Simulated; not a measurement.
Level of theory: DFT PBE, scalar-relativistic, plane waves, PAW. Settings: cutoff 420 eV, Γ-centred meshes no coarser than 0.19 Å⁻¹ for metals and 0.3 Å⁻¹ for insulators (2π included), Gaussian smearing.

These are static lattice energies at zero pressure. Only the structures computed here compete, so a lower one can exist. For metals, differences of a few meV/atom aren't resolved. Spin–orbit coupling is left out. No run with spin kept a moment.

3 distinct structures were compared, and only named types are asked about.

Problem. Which is lower for ReS₂, the cubic Laves (C15) or the beta-cristobalite structure, and by how much?

Solution. The beta-cristobalite structure, by 1756 meV/atom. It takes 42.8 Å³/atom against 14.4.

Cost: 5 of the runs behind this (PBE cell relaxation) needed 19 s to 1.8 min of wall time each (median 67 s), on 1 to 8 threads of various AMD EPYC and Intel Xeon processors (where recorded). Some shared hosts; development build.
